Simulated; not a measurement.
Level of theory: DFT, r²SCAN, scalar-relativistic, no spin polarisation; plane waves to 500 eV with PAW datasets, Γ-centred 10×6×8 mesh, 0.05 eV Gaussian smearing; PAW files: the program's generated set soft_2.

A compound XB2 has these computed properties.

- Space group: Pmmn (No. 59)
- Conventional cell: a = 2.868 Å, b = 4.644 Å, c = 4.038 Å, α = 90.00°, β = 90.00°, γ = 90.00°
- Volume: 8.96 Å³/atom
- Band gap: zero (metallic)
- Density of states at the Fermi level: 0.17 states/(eV·atom)
- Bader charges: B -0.08; X 0.17 e
- Formation energy from the elements (0 K, uncorrected): -0.31 eV/atom
- Bulk modulus (Birch–Murnaghan): 293 GPa
- Pressure derivative B0′: 4.3

Sites: B on 4e, X on 2a.

**Question.** Which element is X?
A. Mo
B. Pd
C. Ru
D. Tc

**Answer.** C. X is Ru, so the compound is RuB2.

The chain of runs began from a cell as deposited in COD, expanded in volume.

Time and hardware: 6 of the runs behind this (inputs of 6 atoms) took 20 to 32 s of wall time each (median 23 s), on 4 threads of Arm Neoverse V2. The hosts were shared, so the times are rough. The program was a development build.
